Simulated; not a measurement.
## RbCl: the effect of functional

RbCl:

```
Rb Cl
1.0
     0.00000    3.33821    3.33821
     3.33821    0.00000    3.33821
     3.33821    3.33821    0.00000
Rb Cl
1 1
Direct
  0.00000 0.00000 0.00000
  0.50000 0.50000 0.50000
```

The cell isn't the ideal one: volume scaled by 1.06.

Alike in all runs:

```yaml
Program: an electronic-structure code
Task: single point
Potentials_or_basis: all-electron LAPW, scalar-relativistic
Basis_error_allowed: 0.001 eV/atom
k_mesh: 7 × 7 × 7
Occupations: fermi-dirac, width 0.05 eV
Spin: no spin polarisation
```

```csv
functional,cutoff,gap on the mesh (eV),pressure (GPa)
LDA,124 eV (chosen from the basis error),?,?
PBEsol,124 eV (chosen from the basis error),4.73,-0.9
r2SCAN,125 eV (chosen from the basis error),5.46,-0.4
```

Question: What does the run with functional LDA give?

Answer: gap on the mesh 4.43 eV; pressure -2.1 GPa.

Caveats: an odd mesh through Γ misses points on the zone boundary, where band edges often lie.

Runs at the PBE level aren't shown here.

Wall time of the runs with 2 atoms in the input: LDA single point, 3.7 s; PBEsol single point, 3.9 s; r2SCAN single point, 5.7 s. They ran on one thread of Arm Neoverse V1. Each time covers all that its run computed. The hosts were shared, so the times are rough. The program was a development build.
